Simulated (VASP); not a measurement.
# CuAu3 (Pm-3m) in VASP: settings compared

One crystal, CuAu3, is run at these levels: LDA, r2SCAN, PBEsol; tasks: relaxation of cell and atoms.

Everything below comes from runs of VASP 6.6.1. Logs are shortened: lines on timing, memory, paths and dates and some standing lists are left out, and cuts for length are marked.

## (1) The crystal as given

It takes space group Pm-3m (No. 221, cubic). The conventional cell has a = 3.980 Å, b = 3.980 Å, c = 3.980 Å, α = 90.00°, β = 90.00°, γ = 90.00°. Au (site symmetry 4/mmm) is surrounded by 8 Au at 2.81 Å and 4 Cu at 2.81 Å. Cu (site symmetry m-3m) is surrounded by 12 Au at 2.81 Å.

## (2) Relaxation of cell and atoms, LDA

INCAR

```
PREC = Accurate
ENCUT = 600
EDIFF = 1E-7
ISMEAR = -1
SIGMA = 0.05
LREAL = False
LASPH = True
NELM = 80
ALGO = Normal
ISIF = 3
LWAVE = False
LCHARG = False
IBRION = 2
NSW = 40
EDIFFG = -0.005
KPAR = 2
```

KPOINTS

```
regular mesh
0
Gamma
  6 6 6
```

POSCAR

```
CuAu3
1.0
    3.9800000000      0.0000000000      0.0000000000
    0.0000000000      3.9800000000      0.0000000000
    0.0000000000      0.0000000000      3.9800000000
Au Cu
3 1
Direct
    0.5000000000      0.5000000000      0.0000000000
    0.5000000000      0.0000000000      0.5000000000
    0.0000000000      0.5000000000      0.5000000000
    0.0000000000      0.0000000000      0.0000000000
```

Potentials or basis: VASP PAW LDA potentials, release 64 (Au, Cu).

Started as:

```bash
cat potpaw_LDA.64/Au/POTCAR potpaw_LDA.64/Cu/POTCAR > POTCAR
mpirun -np 2 vasp_std > vasp.out
```

OUTCAR:

```text
PREC = Accurate
   ENCUT = 600
   EDIFF = 1E-7
   ISMEAR = -1
   LREAL = False
   LASPH = True
   NELM = 80
   ISIF = 3
   IBRION = 2
   NSW = 40
   EDIFFG = -0.005

 ion  position               nearest neighbor table
   1  0.500  0.500  0.000-   2 2.81   3 2.81   4 2.81   2 2.81   3 2.81   2 2.81   4 2.81   2 2.81
                             3 2.81   4 2.81   3 2.81   4 2.81
   2  0.500  0.000  0.500-   1 2.81   3 2.81   4 2.81   1 2.81   4 2.81   1 2.81   3 2.81   1 2.81
                             3 2.81   4 2.81   4 2.81   3 2.81
   3  0.000  0.500  0.500-   1 2.81   2 2.81   4 2.81   1 2.81   4 2.81   2 2.81   4 2.81   4 2.81
                             1 2.81   2 2.81   1 2.81   2 2.81
   4  0.000  0.000  0.000-   1 2.81   2 2.81   3 2.81   2 2.81   3 2.81   1 2.81   3 2.81   3 2.81
                             1 2.81   2 2.81   2 2.81   1 2.81

  LATTYP: Found a simple cubic cell.
 ALAT       =     3.9800000000

  Lattice vectors:

 A1 = (   3.9800000000,   0.0000000000,   0.0000000000)
 A2 = (   0.0000000000,   3.9800000000,   0.0000000000)
 A3 = (   0.0000000000,   0.0000000000,   3.9800000000)

Analysis of symmetry for initial positions (statically):
=====================================================================
 Subroutine PRICEL returns:
 Original cell was already a primitive cell.

 Routine SETGRP: Setting up the symmetry group for a
 simple cubic supercell.

 Subroutine GETGRP returns: Found 48 space group operations
 (whereof 48 operations were pure point group operations)
 out of a pool of 48 trial point group operations.

The static configuration has the point symmetry O_h .

Analysis of symmetry for dynamics (positions and initial velocities):
=====================================================================
 Subroutine PRICEL returns:
 Original cell was already a primitive cell.

 Routine SETGRP: Setting up the symmetry group for a
 simple cubic supercell.

 Subroutine GETGRP returns: Found 48 space group operations
 (whereof 48 operations were pure point group operations)
 out of a pool of 48 trial point group operations.

The dynamic configuration has the point symmetry O_h .

 Subroutine INISYM returns: Found 48 space group operations
 (whereof 48 operations are pure point group operations),
 and found     1 'primitive' translations

----------------------------------------------------------------------------------------

                                     Primitive cell

  volume of cell :      63.0448

  direct lattice vectors                    reciprocal lattice vectors
     3.980000000  0.000000000  0.000000000     0.251256281  0.000000000  0.000000000
     0.000000000  3.980000000  0.000000000     0.000000000  0.251256281  0.000000000
     0.000000000  0.000000000  3.980000000     0.000000000  0.000000000  0.251256281

  length of vectors
     3.980000000  3.980000000  3.980000000     0.251256281  0.251256281  0.251256281

  position of ions in fractional coordinates (direct lattice)
     0.500000000  0.500000000  0.000000000
     0.500000000  0.000000000  0.500000000
     0.000000000  0.500000000  0.500000000
     0.000000000  0.000000000  0.000000000

  ion indices of the primitive-cell ions
   primitive index   ion index
                 1           1
                 2           2
                 3           3
                 4           4

----------------------------------------------------------------------------------------

 KPOINTS: regular mesh

Automatic generation of k-mesh.
 Grid dimensions read from file:
 generate k-points for:    6    6    6

 Generating k-lattice:

  Cartesian coordinates                     Fractional coordinates (reciprocal lattice)
     0.041876047  0.000000000  0.000000000     0.166666667  0.000000000  0.000000000
     0.000000000  0.041876047  0.000000000     0.000000000  0.166666667  0.000000000
     0.000000000  0.000000000  0.041876047     0.000000000  0.000000000  0.166666667

  Length of vectors
     0.041876047  0.041876047  0.041876047

  Shift w.r.t. Gamma in fractional coordinates (k-lattice)
     0.000000000  0.000000000  0.000000000

 Subroutine IBZKPT returns following result:
 ===========================================

 Found     20 irreducible k-points:

 Following reciprocal coordinates:
            Coordinates               Weight
  0.000000  0.000000  0.000000      1.000000
  0.166667  0.000000  0.000000      6.000000
  0.333333  0.000000  0.000000      6.000000
  0.500000  0.000000  0.000000      3.000000
  0.166667  0.166667  0.000000     12.000000
  0.333333  0.166667  0.000000     24.000000
[... 12 lines left out ...]
  0.500000  0.500000  0.333333      6.000000
  0.500000  0.500000  0.500000      1.000000
   k-points           NKPTS =     20   k-points in BZ     NKDIM =     20   number of bands    NBANDS=     26
   number of dos      NEDOS =    301   number of ions     NIONS =      4
   total plane-waves  NPLWV =  32768
   dimension x,y,z NGX =    32 NGY =   32 NGZ =   32
   dimension x,y,z NGXF=    64 NGYF=   64 NGZF=   64
   ions per type =               3   1
   NGX,Y,Z   is equivalent  to a cutoff of  13.37, 13.37, 13.37 a.u.
   NGXF,Y,Z  is equivalent  to a cutoff of  26.73, 26.73, 26.73 a.u.
 SYSTEM =  unknown system
   PREC   = accura    normal or accurate (medium, high low for compatibility)
   ISTART =      0    job   : 0-new  1-cont  2-samecut
   ICHARG =      2    charge: 1-file 2-atom 10-const
   ISPIN  =      1    spin polarized calculation?
   LNONCOLLINEAR =      F non collinear calculations
   LSORBIT =      F    spin-orbit coupling
   LASPH  =      T    aspherical Exc in radial PAW
   ENCUT  =  600.0 eV  44.10 Ry    6.64 a.u.   7.95  7.95  7.95*2*pi/ulx,y,z
   NELM   =     80;   NELMIN=  2; NELMDL= -5     # of ELM steps
   EDIFF  = 0.1E-06   stopping-criterion for ELM
   LREAL  =      F    real-space projection
   EDIFFG = -.5E-02   stopping-criterion for IOM
   NSW    =     40    number of steps for IOM
   IBRION =      2    ionic relax: 0-MD 1-quasi-New 2-CG
   NFREE  =      1    steps in history (QN), initial steepest desc. (CG)
   ISIF   =      3    stress and relaxation
   ISYM   =      2    0-nonsym 1-usesym 2-fastsym
   POTIM  = 0.5000    time-step for ionic-motion
   TEBEG  =    0.0;   TEEND  =   0.0 temperature during run
   PSTRESS=    0.0 pullay stress
   NELECT =      44.0000    total number of electrons
   NUPDOWN=      -1.0000    fix difference up-down
   EMIN   =  10.00;   EMAX   =-10.00  energy-range for DOS
   EFERMI =   0.00;   METHOD = LEGACY
   ISMEAR =    -1;   SIGMA  =   0.05  broadening in eV -4-tet -1-fermi 0-gaus
   EFERMI_NEDOS =   21; number of points for ismear=-14 and -15
   IALGO  =     38    algorithm
   IMIX   =      4    mixing-type and parameters
     AMIX     =   0.40;   BMIX     =  1.00
     AMIX_MAG =   1.60;   BMIX_MAG =  1.00
  volume/ion in A,a.u.               =      15.76       106.36
  Fermi-wavevector in a.u.,A,eV,Ry     =   1.452143  2.744152 28.690859  2.108719
  Thomas-Fermi vector in A             =   2.569559
   LORBIT       =      0    0 simple, 1 ext, 2 COOP (PROOUT), +10 PAW based schemes
   GGA     = CA    functional components
   LHFCALC =     F    Hartree Fock is set to
   AEXX    =    0.0000 exact exchange contribution
   IVDW    =     0    specifies the selected vdW correction
   LEPSILON=     F    determine dielectric tensor
   LRPA    =     F    only Hartree local field effects (RPA)
 conjugate gradient relaxation of ions
 non-spin polarized calculation
  energy-cutoff  :      600.00
  volume of cell :       63.04
 maximum number of plane-waves:      2176
 NGX is ok and might be reduce to    32
   NGX = 15   NGY = 15   NGZ = 15

--------------------------------------- Ionic step        1  -------------------------------------------

 number of electron      44.0000026 magnetization

 Free energy of the ion-electron system (eV)
  ---------------------------------------------------
  ext. energy  EPLUGINS =         0.00000000
  ---------------------------------------------------
  free energy    TOTEN  =       -18.09100238 eV

  energy without entropy =      -18.08136348  energy(sigma->0) =      -18.08618293

------------------------ aborting loop because EDIFF is reached ----------------------------------------

  FORCE on cell =-STRESS in cart. coord.  units (eV):
  Direction    XX          YY          ZZ          XY          YZ          ZX
  --------------------------------------------------------------------------------------
  -------------------------------------------------------------------------------------
  Total       -1.9866149     -1.9866149     -1.9866149     -0.0000000     -0.0000000      0.0000000
  in kB      -50.4864762    -50.4864762    -50.4864762     -0.0000000     -0.0000000      0.0000000
  external PRESSURE =     -50.4864762 kB  Pullay stress =       0.0000000 kB
[... 23 lines left out ...]
  energy  without entropy=      -18.0813634836  energy(sigma->0) =      -18.08618293

--------------------------------------- Ionic step        2  -------------------------------------------

 number of electron      43.9999992 magnetization

 E-fermi :  10.3207     XC(G=0): -13.4126

 val. band max:       10.3005426714   @ k =   0.5000   0.5000   0.0000
 cond. band min:      10.4514169431   @ k =   0.3333   0.3333   0.0000
 fundamental gap:      0.1508742717
 Fermi energy:        10.3207246817

 k-point     1 :       0.0000    0.0000    0.0000
  band No.  band energies     occupation
      1      -0.5033      2.00000
      2       1.9647      2.00000
      3       2.8850      2.00000
      4       2.8850      2.00000
      5       2.8850      2.00000
      6       3.0293      2.00000
[... 642 lines left out ...]
  energy  without entropy=      -18.1111711827  energy(sigma->0) =      -18.11544251

--------------------------------------- Ionic step        4  -------------------------------------------

 number of electron      44.0000005 magnetization

 Free energy of the ion-electron system (eV)
  ---------------------------------------------------
  ext. energy  EPLUGINS =         0.00000000
  ---------------------------------------------------
  free energy    TOTEN  =       -18.11971682 eV

  energy without entropy =      -18.11119477  energy(sigma->0) =      -18.11545580

 E-fermi :   9.5107     XC(G=0): -13.1542

 val. band max:        9.4665845714   @ k =   0.5000   0.5000   0.0000
 cond. band min:       9.6233090694   @ k =   0.3333   0.3333   0.0000
 fundamental gap:      0.1567244981
 Fermi energy:         9.5107054596

 k-point     1 :       0.0000    0.0000    0.0000
  band No.  band energies     occupation
      1      -0.7858      2.00000
      2       1.6717      2.00000
      3       2.5293      2.00000
      4       2.5293      2.00000
      5       2.5293      2.00000
      6       2.6670      2.00000
[... 600 lines left out ...]
  FREE ENERGIE OF THE ION-ELECTRON SYSTEM (eV)
  ---------------------------------------------------
  free  energy   TOTEN  =       -18.1197168216 eV

  energy  without entropy=      -18.1111947728  energy(sigma->0) =      -18.11545580

 reached required accuracy - stopping structural energy minimisation
```

Wall time 41 s (2 MPI ranks of Intel Xeon Platinum 8259CL at 2.50GHz (Skylake/Cascade Lake), shared host); peak memory 0.18 GiB.

Results:

* Free energy: -18.1197 eV
* Relaxed volume: 15.32 Å³/atom
* Relaxed cell: a = 3.942 Å, b = 3.942 Å, c = 3.942 Å, α = 90.00°, β = 90.00°, γ = 90.00°
* Space group after relaxing (to 0.05 Å): Pm-3m (No. 221)
* Energy gained by relaxing: 7.2 meV/atom
* Ionic steps: 4
* Pressure after relaxing: 0.0 GPa
* Band gap on the k mesh: none (metal or under the smearing width)

The path:
| step | energy change (eV) | largest force (eV/Å) | pressure (GPa) | volume (Å³) |
| --- | --- | --- | --- | --- |
| 1 | 0.0000 | 0.0000 | -5.05 | 63.04 |
| 2 | 0.0471 | 0.0000 | 9.60 | 58.62 |
| 3 | -0.0287 | 0.0000 | -0.07 | 61.30 |
| 4 | -0.0287 | 0.0000 | 0.04 | 61.26 |

Final structure:
```
Au Cu
1.0
     3.94215    0.00000    0.00000
     0.00000    3.94215    0.00000
     0.00000    0.00000    3.94215
Au Cu
3 1
Direct
  0.50000 0.50000 0.00000
  0.50000 0.00000 0.50000
  0.00000 0.50000 0.50000
  0.00000 0.00000 0.00000
```

Levels at points of the mesh, in eV from the Fermi level:
```csv
k point,band 20,band 21,band 22,band 23,band 24,band 25
"(0.00, 0.00, 0.00)",-1.53,-1.53,0.89,0.89,0.89,6.17
"(0.50, 0.00, 0.00)",-2.01,-1.57,-1.52,5.30,5.77,5.99
"(0.50, 0.50, 0.00)",-2.29,-0.79,-0.20,-0.04,-0.04,8.43
"(0.50, 0.50, 0.50)",-1.69,-1.29,-1.20,-1.20,-1.20,3.13
```

## (3) Relaxation of cell and atoms, r2SCAN

INCAR

```
  ALGO = Normal
  EDIFF = 1E-7
  EDIFFG = -0.01
  ENCUT = 600
  IBRION = 2
  ISIF = 3
  ISMEAR = -1
  KPAR = 2
  LASPH = True
  LCHARG = False
  LMIXTAU = True
  LREAL = False
  LWAVE = False
  METAGGA = R2SCAN
  NELM = 60
  NSW = 40
  PREC = Accurate
  SIGMA = 0.05
```

KPOINTS

```
k-points
0
Gamma
  6 6 6
```

POSCAR is that of step 2.

Potentials or basis: VASP PAW PBE potentials, release 64 (Au, Cu).

Started as:

```bash
cat potpaw_PBE.64/Au/POTCAR potpaw_PBE.64/Cu/POTCAR > POTCAR
mpirun -np 2 vasp_std > vasp.out
```

Run time: 1.8 min. Hardware: 2 MPI ranks of Intel Xeon Platinum 8488C (Sapphire Rapids), shared host; peak memory 0.2 GiB.

It converged, with:

```
Free energy                            : -162.6968 eV
Relaxed volume                         : 16.15 Å³/atom
Relaxed cell                           : a = 4.013 Å, b = 4.013 Å, c = 4.013 Å, α = 90.00°, β = 90.00°, γ = 90.00°
Space group after relaxing (to 0.05 Å) : Pm-3m (No. 221)
Energy gained by relaxing              : 4.9 meV/atom
Ionic steps                            : 3
Pressure after relaxing                : 0.0 GPa
Band gap on the k mesh                 : none (metal or under the smearing width)
```

Step by step:
```csv
step,energy change (eV),largest force (eV/Å),pressure (GPa),volume (Å³)
1,0.0000,0.0000,4.12,63.04
2,0.0154,0.0000,-4.85,66.81
3,-0.0194,0.0000,-0.01,64.61
```

Final structure:
```yaml
crystal:
  lattice:
    - [4.01266, 0.00000, 0.00000]
    - [0.00000, 4.01266, 0.00000]
    - [0.00000, 0.00000, 4.01266]
  atoms:
    - { symbol: Au, position: [0.50000, 0.50000, 0.00000] }
    - { symbol: Au, position: [0.50000, 0.00000, 0.50000] }
    - { symbol: Au, position: [0.00000, 0.50000, 0.50000] }
    - { symbol: Cu, position: [0.00000, 0.00000, 0.00000] }
```

Levels at points of the mesh, in eV from the Fermi level:
```tsv
k point	band 18	band 19	band 20	band 21	band 22	band 23	band 24	band 25	band 26
(0.00, 0.00, 0.00)	-1.71	-1.52	-1.52	-1.52	1.24	1.24	1.24	6.02	6.02
(0.50, 0.00, 0.00)	-2.28	-2.13	-1.97	-1.71	-1.52	5.54	5.72	6.15	6.15
(0.50, 0.50, 0.00)	-2.19	-2.17	-2.17	-0.79	-0.15	-0.12	-0.12	8.77	9.28
(0.50, 0.50, 0.50)	-1.72	-1.69	-1.69	-0.84	-0.79	-0.79	-0.79	2.99	2.99
```

Caveat: the PAW data sets were made with another functional, which shifts forces and pressure a little.

## (4) Relaxation of cell and atoms, PBEsol

INCAR

```
SYSTEM = CuAu3
ALGO = Normal
EDIFF = 1E-6
EDIFFG = -0.02
ENCUT = 600
GGA = PS
IBRION = 2
ISIF = 3
ISMEAR = -1
KPAR = 2
LASPH = .TRUE.
LCHARG = .FALSE.
LREAL = .FALSE.
LWAVE = .FALSE.
NELM = 80
NSW = 60
PREC = Accurate
SIGMA = 0.05
```

KPOINTS

```
k-points
0
G
  6 6 6
  0 0 0
```

POSCAR is that of step 3.

Started as:

```bash
cat potpaw_PBE.64/Au/POTCAR potpaw_PBE.64/Cu/POTCAR > POTCAR
mpirun -np 2 vasp_std > vasp.out
```

It took 26 s on 2 MPI ranks of Intel Xeon Platinum 8375C at 2.90GHz (Ice Lake), shared host; peak memory 0.2 GiB.

It converged, with:

```yaml
Free_energy: -16.1828 eV
Relaxed_volume: 15.69 Å³/atom
Relaxed_cell: a = 3.974 Å, b = 3.974 Å, c = 3.974 Å, α = 90.00°, β = 90.00°, γ = 90.00°
Space_group_after_relaxing_to_0.05_Å: Pm-3m (No. 221)
Energy_gained_by_relaxing: 0.2 meV/atom
Ionic_steps: 3
Pressure_after_relaxing: 0.0 GPa
Band_gap_on_the_k_mesh: none (metal or under the smearing width)
```

Step by step:
| step | energy change (eV) | largest force (eV/Å) | pressure (GPa) | volume (Å³) |
| --- | --- | --- | --- | --- |
| 1 | 0.0000 | 0.0000 | -0.76 | 63.04 |
| 2 | 0.0008 | 0.0000 | 1.15 | 62.37 |
| 3 | -0.0006 | 0.0000 | 0.00 | 62.77 |

Final structure:
```
Au Cu
1.0
     3.97426    0.00000    0.00000
     0.00000    3.97426    0.00000
     0.00000    0.00000    3.97426
Au Cu
3 1
Direct
  0.50000 0.50000 0.00000
  0.50000 0.00000 0.50000
  0.00000 0.50000 0.50000
  0.00000 0.00000 0.00000
```

Levels at points of the mesh, in eV from the Fermi level:
```csv
k point,band 18,band 19,band 20,band 21,band 22,band 23,band 24,band 25,band 26
"(0.00, 0.00, 0.00)",-1.54,-1.43,-1.43,-1.43,0.95,0.95,0.95,5.97,5.97
"(0.50, 0.00, 0.00)",-2.26,-2.10,-1.89,-1.54,-1.43,5.26,5.62,5.92,5.92
"(0.50, 0.50, 0.00)",-2.15,-2.15,-2.15,-0.73,-0.17,-0.06,-0.06,8.37,8.91
"(0.50, 0.50, 0.50)",-1.64,-1.59,-1.59,-1.19,-1.11,-1.11,-1.11,3.02,3.02
```

Caveat: the PAW data sets were made with another functional, which shifts forces and pressure a little.

## (5) The reference run

An earlier run on the cell as given: functional PBE; potentials or basis VASP PAW PBE potentials, release 64 (Au, Cu); cutoff 520 eV; k mesh 7 × 7 × 7; occupations fermi-dirac, width 0.05 eV; no spin polarisation.

* Pressure: 7.6 GPa
* Band gap on the k mesh: none (metal or under the smearing width)

## (6) Overview

```tsv
task	level	potentials or basis	cell	k mesh	cutoff (eV)	ladder	gap on the mesh (eV)	pressure (GPa)	relaxed volume (Å³/atom)
relaxation of cell and atoms	LDA	VASP PAW LDA potentials, release 64 (Au, Cu)	relaxed	6 × 6 × 6	600	gaps	none	0.0	15.32
relaxation of cell and atoms	r2SCAN	VASP PAW PBE potentials, release 64 (Au, Cu)	relaxed	6 × 6 × 6	600	gaps	none	0.0	16.15
relaxation of cell and atoms	PBEsol	VASP PAW PBE potentials, release 64 (Au, Cu)	relaxed	6 × 6 × 6	600	gaps	none	0.0	15.69
single point	PBE	VASP PAW PBE potentials, release 64 (Au, Cu)	as given	7 × 7 × 7	520	-	none	7.6	-
```

Alike in all rows: no spin polarisation; smearing fermi-dirac 0.05 eV.

Caveats: the PAW data sets were made with another functional, which shifts forces and pressure a little (some runs).

Total energies depend on the potentials used, so only differences within one code and one set of settings carry meaning.
